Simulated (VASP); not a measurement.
# YbH3 (Fm-3m) in VASP: a series of runs

The runs below take YbH3 through relaxation of cell and atoms, single point, with PBE.

Everything below comes from runs of VASP 6.6.1. Logs are shortened: lines on timing, memory, paths and dates and some standing lists are left out, and cuts for length are marked.

## (1) The structure

It takes space group Fm-3m (No. 225, cubic). The conventional cell has a = 5.210 Å, b = 5.210 Å, c = 5.210 Å, α = 90.00°, β = 90.00°, γ = 90.00°. Yb (site symmetry m-3m) has 8 H at 2.26 Å as nearest neighbours. Around H (site symmetry -43m) lie 4 H at 2.26 Å and 4 Yb at 2.26 Å. Around H (site symmetry m-3m) lie 8 H at 2.26 Å.

The cell comes from a database or a generator and needn't be the stable form of this composition.

## (2) Relaxation of cell and atoms, PBE

INCAR reads:

```
SYSTEM = YbH3
ALGO     = Normal         ! electronic algorithm
EDIFF    = 1E-6           ! SCF threshold, eV
EDIFFG   = -0.04          ! ionic threshold
ENCUT    = 600            ! plane-wave cutoff, eV
GGA      = PE             ! functional
IBRION   = 2              ! ionic algorithm
ISIF     = 3              ! what is computed and relaxed
ISMEAR   = 0              ! smearing method
LASPH    = .TRUE.         ! aspherical terms in the spheres
LCHARG   = .FALSE.        ! write CHGCAR
LREAL    = .FALSE.        ! projectors in reciprocal space
LWAVE    = .FALSE.        ! write WAVECAR
NELM     = 60             ! most SCF steps
NSW      = 90             ! ionic steps
PREC     = Accurate       ! precision mode
SIGMA    = 0.1            ! smearing width, eV
```

KPOINTS reads:

```
k-points
0
G
  6 6 6
  0 0 0
```

POSCAR reads:

```
YbH3
1.0
    0.0000000000      2.6049709300      2.6049709300
    2.6049709300      0.0000000000      2.6049709300
    2.6049709300      2.6049709300      0.0000000000
Yb H
1 3
Direct
    0.0000000000      0.0000000000      0.0000000000
    0.7500000000      0.7500000000      0.7500000000
    0.2500000000      0.2500000000      0.2500000000
    0.5000000000      0.5000000000      0.5000000000
```

Potentials or basis: VASP PAW PBE potentials, release 64 (Yb, H).

Started as:

```bash
$ cat potpaw_PBE.64/Yb/POTCAR potpaw_PBE.64/H/POTCAR > POTCAR
$ mpirun -np 1 vasp_std > vasp.out
```

OUTCAR:

```text
SYSTEM = YbH3
   EDIFF = 1E-6
   EDIFFG = -0.04
   ENCUT = 600
   GGA = PE
   IBRION = 2
   ISIF = 3
   ISMEAR = 0
   LASPH = .TRUE.
   LREAL = .FALSE.
   NELM = 60
   NSW = 90
   PREC = Accurate

 ion  position               nearest neighbor table
   1  0.000  0.000  0.000-   2 2.26   2 2.26   2 2.26   2 2.26   3 2.26   3 2.26   3 2.26   3 2.26

   2  0.750  0.750  0.750-   1 2.26   1 2.26   1 2.26   1 2.26
   3  0.250  0.250  0.250-   1 2.26   1 2.26   1 2.26   1 2.26
   4  0.500  0.500  0.500-

  LATTYP: Found a face centered cubic cell.
 ALAT       =     5.2099418600

  Lattice vectors:

 A1 = (   0.0000000000,   2.6049709300,   2.6049709300)
 A2 = (   2.6049709300,   0.0000000000,   2.6049709300)
 A3 = (   2.6049709300,   2.6049709300,   0.0000000000)

Analysis of symmetry for initial positions (statically):
=====================================================================
 Subroutine PRICEL returns:
 Original cell was already a primitive cell.

 Routine SETGRP: Setting up the symmetry group for a
 face centered cubic supercell.

 Subroutine GETGRP returns: Found 48 space group operations
 (whereof 48 operations were pure point group operations)
 out of a pool of 48 trial point group operations.

The static configuration has the point symmetry O_h .

Analysis of symmetry for dynamics (positions and initial velocities):
=====================================================================
 Subroutine PRICEL returns:
 Original cell was already a primitive cell.

 Routine SETGRP: Setting up the symmetry group for a
 face centered cubic supercell.

 Subroutine GETGRP returns: Found 48 space group operations
 (whereof 48 operations were pure point group operations)
 out of a pool of 48 trial point group operations.

The dynamic configuration has the point symmetry O_h .

 Subroutine INISYM returns: Found 48 space group operations
 (whereof 48 operations are pure point group operations),
 and found     1 'primitive' translations

----------------------------------------------------------------------------------------

                                     Primitive cell

  volume of cell :      35.3540

  direct lattice vectors                    reciprocal lattice vectors
     0.000000000  2.604970930  2.604970930    -0.191940722  0.191940722  0.191940722
     2.604970930  0.000000000  2.604970930     0.191940722 -0.191940722  0.191940722
     2.604970930  2.604970930  0.000000000     0.191940722  0.191940722 -0.191940722

[... 84 lines left out ...]
   ISIF   =      3    stress and relaxation
   ISYM   =      2    0-nonsym 1-usesym 2-fastsym
   POTIM  = 0.5000    time-step for ionic-motion
   TEBEG  =    0.0;   TEEND  =   0.0 temperature during run
   PSTRESS=    0.0 pullay stress
   NELECT =      27.0000    total number of electrons
   NUPDOWN=      -1.0000    fix difference up-down
   EMIN   =  10.00;   EMAX   =-10.00  energy-range for DOS
   EFERMI =   0.00;   METHOD = LEGACY
   ISMEAR =     0;   SIGMA  =   0.10  broadening in eV -4-tet -1-fermi 0-gaus
   EFERMI_NEDOS =   21; number of points for ismear=-14 and -15
   IALGO  =     38    algorithm
   IMIX   =      4    mixing-type and parameters
     AMIX     =   0.40;   BMIX     =  1.00
     AMIX_MAG =   1.60;   BMIX_MAG =  1.00
  volume/ion in A,a.u.               =       8.84        59.65
  Fermi-wavevector in a.u.,A,eV,Ry     =   1.496407  2.827800 30.466647  2.239235
  Thomas-Fermi vector in A             =   2.608428
   LORBIT       =      0    0 simple, 1 ext, 2 COOP (PROOUT), +10 PAW based schemes
   GGA     = PE    functional components
   LHFCALC =     F    Hartree Fock is set to
   AEXX    =    0.0000 exact exchange contribution
   IVDW    =     0    specifies the selected vdW correction
   LEPSILON=     F    determine dielectric tensor
   LRPA    =     F    only Hartree local field effects (RPA)
 conjugate gradient relaxation of ions
 non-spin polarized calculation
 Gauss-broadening in eV      SIGMA  =   0.10
  energy-cutoff  :      600.00
  volume of cell :       35.35
 maximum number of plane-waves:      1243
 NGX is ok and might be reduce to    30
   NGX = 15   NGY = 15   NGZ = 15

--------------------------------------- Ionic step        1  -------------------------------------------

 number of electron      26.9999996 magnetization

 Free energy of the ion-electron system (eV)
  ---------------------------------------------------
  ext. energy  EPLUGINS =         0.00000000
  ---------------------------------------------------
  free energy    TOTEN  =       -15.22552756 eV

  energy without entropy =      -15.21226446  energy(sigma->0) =      -15.21889601

------------------------ aborting loop because EDIFF is reached ----------------------------------------

  FORCE on cell =-STRESS in cart. coord.  units (eV):
  Direction    XX          YY          ZZ          XY          YZ          ZX
  --------------------------------------------------------------------------------------
  -------------------------------------------------------------------------------------
  Total       -1.1927721     -1.1927721     -1.1927721      0.0000000      0.0000000     -0.0000000
  in kB      -54.0541985    -54.0541985    -54.0541985      0.0000000      0.0000000     -0.0000000
  external PRESSURE =     -54.0541985 kB  Pullay stress =       0.0000000 kB
[... 25 lines left out ...]
--------------------------------------- Ionic step        2  -------------------------------------------

 number of electron      27.0000003 magnetization

 E-fermi :   1.6606     XC(G=0): -11.0902

 val. band max:        1.5095491140   @ k =   0.3333   0.3333   0.0000
 cond. band min:       1.6848691503   @ k =  -0.3333   0.1667   0.0000
 fundamental gap:      0.1753200363
 Fermi energy:         1.6606279448

 k-point     1 :       0.0000    0.0000    0.0000
  band No.  band energies     occupation
      1     -49.4522      2.00000
      2     -21.4568      2.00000
      3     -21.4568      2.00000
      4     -21.4568      2.00000
      5      -7.1027      2.00000
      6       0.1321      2.00000
[... 384 lines left out ...]
--------------------------------------- Ionic step        4  -------------------------------------------

 number of electron      27.0000006 magnetization

 Free energy of the ion-electron system (eV)
  ---------------------------------------------------
  ext. energy  EPLUGINS =         0.00000000
  ---------------------------------------------------
  free energy    TOTEN  =       -15.27028003 eV

  energy without entropy =      -15.25706285  energy(sigma->0) =      -15.26367144

 E-fermi :   1.8255     XC(G=0): -11.2448

 val. band max:        1.6778928494   @ k =   0.3333   0.3333   0.0000
 cond. band min:       1.8493967713   @ k =  -0.3333   0.1667   0.0000
 fundamental gap:      0.1715039219
 Fermi energy:         1.8254713030

 k-point     1 :       0.0000    0.0000    0.0000
  band No.  band energies     occupation
      1     -49.2687      2.00000
      2     -21.2568      2.00000
      3     -21.2568      2.00000
      4     -21.2568      2.00000
      5      -7.1258      2.00000
      6       0.2349      2.00000
[... 340 lines left out ...]
  FREE ENERGIE OF THE ION-ELECTRON SYSTEM (eV)
  ---------------------------------------------------
  free  energy   TOTEN  =       -15.2702800316 eV

  energy  without entropy=      -15.2570628495  energy(sigma->0) =      -15.26367144

 reached required accuracy - stopping structural energy minimisation
```

OSZICAR:

```text
N       E                     dE             d eps       ncg     rms          rms(c)
[... 108 lines left out ...]
DAV:  22    -0.152810279845E+02    0.18059E-01   -0.11077E-02   875   0.377E+00    0.417E+00
DAV:  23    -0.152744808052E+02    0.65472E-02   -0.59261E-03  1043   0.216E+00    0.264E+00
DAV:  24    -0.152709588377E+02    0.35220E-02   -0.41751E-03   911   0.252E+00    0.144E+00
DAV:  25    -0.152703122196E+02    0.64662E-03   -0.18798E-03  1069   0.146E+00    0.843E-01
DAV:  26    -0.152702915345E+02    0.20685E-04   -0.34152E-04  1038   0.375E-01    0.605E-01
DAV:  27    -0.152702782120E+02    0.13322E-04   -0.67852E-05   862   0.363E-01    0.274E-01
DAV:  28    -0.152702792935E+02   -0.10814E-05   -0.27311E-05  1025   0.115E-01    0.709E-02
DAV:  29    -0.152702800316E+02   -0.73814E-06   -0.72204E-06   813   0.269E-02
   4 F= -.15270280E+02 E0= -.15263671E+02  d E =-.447525E-01
```

CONTCAR:

```text
YbH3
   1.00000000000000
    -0.0000000000000000    2.5409205761418132    2.5409205761418132
     2.5409205761418132    0.0000000000000000    2.5409205761418132
     2.5409205761418132    2.5409205761418132   -0.0000000000000000
  Yb              H
     1     3
Direct
     0.0000000000000000    0.0000000000000000    0.0000000000000000
     0.7500000000000000    0.7500000000000000    0.7500000000000000
     0.2500000000000000    0.2500000000000000    0.2500000000000000
     0.5000000000000000    0.5000000000000000    0.5000000000000000

  0.00000000E+00  0.00000000E+00  0.00000000E+00
  0.00000000E+00  0.00000000E+00  0.00000000E+00
  0.00000000E+00  0.00000000E+00  0.00000000E+00
  0.00000000E+00  0.00000000E+00  0.00000000E+00
```

Run time: 3.4 min. Hardware: 1 thread of AMD EPYC 7R43 (Zen 3), shared host; peak memory 0.17 GiB.

Results:

* Free energy: -15.2703 eV
* Relaxed volume: 8.20 Å³/atom
* Relaxed cell: a = 3.593 Å, b = 3.593 Å, c = 3.593 Å, α = 60.00°, β = 60.00°, γ = 60.00°
* Space group after relaxing (to 0.05 Å): Fm-3m (No. 225)
* Energy gained by relaxing: 11.2 meV/atom
* Ionic steps: 4
* Pressure after relaxing: 0.3 GPa
* Band gap on the k mesh: none (metal or under the smearing width)

Step by step:
| step | energy change (eV) | largest force (eV/Å) | pressure (GPa) | volume (Å³) |
| --- | --- | --- | --- | --- |
| 1 | 0.0000 | 0.0000 | -5.41 | 35.35 |
| 2 | -0.0370 | 0.0000 | -2.66 | 33.85 |
| 3 | -0.0182 | 0.0000 | 4.87 | 31.10 |
| 4 | -0.0448 | 0.0000 | 0.33 | 32.81 |

Final structure:
```xyz
4
Lattice="0.0000 2.5409 2.5409 2.5409 0.0000 2.5409 2.5409 2.5409 0.0000" Properties=species:S:1:pos:R:3 pbc="T T T"
Yb    0.0000    0.0000    0.0000
H     3.8114    3.8114    3.8114
H     1.2705    1.2705    1.2705
H     2.5409    2.5409    2.5409
```

Caveat: without U or exact exchange the f levels are misplaced, which can close gaps and shift moments and volumes. Spin-orbit coupling is left out, which matters for the levels of Yb.

## (3) Single point, PBE

INCAR reads:

```
SYSTEM = YbH3
PREC = Accurate
ENCUT = 520
EDIFF = 1E-6
ISMEAR = 0
SIGMA = 0.1
LREAL = .FALSE.
LASPH = .TRUE.
NELM = 60
ALGO = Normal
ISIF = 2
LWAVE = .FALSE.
LCHARG = .TRUE.
GGA = PE
LELF = .TRUE.
LVHAR = .TRUE.
NBANDS = 22
```

KPOINTS reads:

```
regular mesh
0
G
  6 6 6
  0 0 0
```

POSCAR is that of step 2.

Potentials or basis: VASP PAW PBE potentials, release 64 (Yb, H).

Started as:

```bash
$ cat potpaw_PBE.64/Yb/POTCAR potpaw_PBE.64/H/POTCAR > POTCAR
$ mpirun -np 1 vasp_std > vasp.out
```

OUTCAR:

```text
SYSTEM = YbH3
   PREC = Accurate
   ENCUT = 520
   EDIFF = 1E-6
   ISMEAR = 0
   LREAL = .FALSE.
   LASPH = .TRUE.
   NELM = 60
   ISIF = 2
   GGA = PE

 ion  position               nearest neighbor table
   1  0.000  0.000  0.000-   2 2.26   2 2.26   2 2.26   2 2.26   3 2.26   3 2.26   3 2.26   3 2.26

   2  0.750  0.750  0.750-   1 2.26   1 2.26   1 2.26   1 2.26
   3  0.250  0.250  0.250-   1 2.26   1 2.26   1 2.26   1 2.26
   4  0.500  0.500  0.500-

  LATTYP: Found a face centered cubic cell.
 ALAT       =     5.2099418600

  Lattice vectors:

 A1 = (   0.0000000000,   2.6049709300,   2.6049709300)
 A2 = (   2.6049709300,   0.0000000000,   2.6049709300)
 A3 = (   2.6049709300,   2.6049709300,   0.0000000000)

Analysis of symmetry for initial positions (statically):
=====================================================================
 Subroutine PRICEL returns:
 Original cell was already a primitive cell.

 Routine SETGRP: Setting up the symmetry group for a
 face centered cubic supercell.

 Subroutine GETGRP returns: Found 48 space group operations
 (whereof 48 operations were pure point group operations)
 out of a pool of 48 trial point group operations.
[... 158 lines left out ...]

 E-fermi :   1.4383     XC(G=0): -10.8784

 val. band max:        1.2836391878   @ k =   0.3333   0.3333   0.0000
 cond. band min:       1.4629889067   @ k =  -0.3333   0.1667   0.0000
 fundamental gap:      0.1793497189
 Fermi energy:         1.4383182512

 k-point     1 :       0.0000    0.0000    0.0000
  band No.  band energies     occupation
      1     -49.7036      2.00000
      2     -21.7292      2.00000
      3     -21.7292      2.00000
      4     -21.7292      2.00000
      5      -7.0668      2.00000
      6      -0.0084      2.00000
[... 389 lines left out ...]
     21      13.3456      0.00000
     22      13.3863      0.00000

------------------------ aborting loop because EDIFF is reached ----------------------------------------

  FORCE on cell =-STRESS in cart. coord.  units (eV):
  Direction    XX          YY          ZZ          XY          YZ          ZX
  --------------------------------------------------------------------------------------
  -------------------------------------------------------------------------------------
  Total       -1.2079829     -1.2079829     -1.2079829      0.0000000      0.0000000     -0.0000000
  in kB      -54.7435199    -54.7435199    -54.7435199      0.0000000      0.0000000     -0.0000000
  external PRESSURE =     -54.7435199 kB  Pullay stress =       0.0000000 kB

 VOLUME and BASIS-vectors are now :
 -----------------------------------------------------------------------------
  energy-cutoff  :      520.00
  volume of cell :       35.35
      direct lattice vectors                 reciprocal lattice vectors
     0.000000000  2.604970930  2.604970930    -0.191940722  0.191940722  0.191940722
     2.604970930  0.000000000  2.604970930     0.191940722 -0.191940722  0.191940722
     2.604970930  2.604970930  0.000000000     0.191940722  0.191940722 -0.191940722

 POSITION                                       TOTAL-FORCE (eV/Angst)
 -----------------------------------------------------------------------------------
      0.00000      0.00000      0.00000         0.000000     -0.000000      0.000000
      3.90746      3.90746      3.90746        -0.000000     -0.000000      0.000000
      1.30249      1.30249      1.30249        -0.000000      0.000000     -0.000000
      2.60497      2.60497      2.60497         0.000000     -0.000000      0.000000
 -----------------------------------------------------------------------------------
    total drift:                               -0.000000     -0.000000      0.000000

  FREE ENERGIE OF THE ION-ELECTRON SYSTEM (eV)
  ---------------------------------------------------
  free  energy   TOTEN  =       -15.2243393459 eV

  energy  without entropy=      -15.2110768799  energy(sigma->0) =      -15.21770811
```

stdout:

```text
POSCAR found type information on POSCAR YbH
 POSCAR found :  2 types and       4 ions
 scaLAPACK will be used
 LDA part: xc-table for (Slater+PW92), standard interpolation
 POSCAR, INCAR and KPOINTS ok, starting setup
 FFT: planning ... GRIDC
 FFT: planning ... GRID_SOFT
 FFT: planning ... GRID
 WAVECAR not read
 entering main loop
```

Run time: 37 s. Hardware: 1 thread of AMD EPYC 7R43 (Zen 3), shared host; peak memory 0.13 GiB.

Results:

| Property | Result |
| --- | --- |
| Free energy | -15.2243 eV |
| Pressure | -5.5 GPa |
| Band gap on the k mesh | none (metal or under the smearing width) |

Levels at points of the mesh, in eV from the Fermi level:
| k point | band 11 | band 12 | band 13 | band 14 | band 15 | band 16 |
| --- | --- | --- | --- | --- | --- | --- |
| (0.00, 0.00, 0.00) | -0.38 | -0.38 | 1.21 | 2.53 | 3.15 | 3.15 |
| (0.50, 0.00, 0.00) | -0.41 | -0.39 | -0.38 | 1.19 | 2.91 | 2.91 |
| (0.50, 0.50, 0.00) | -0.42 | -0.42 | -0.41 | -0.31 | 6.92 | 6.92 |

Caveat: without U or exact exchange the f levels are misplaced, which can close gaps and shift moments and volumes. Spin-orbit coupling is left out, which matters for the levels of Yb.
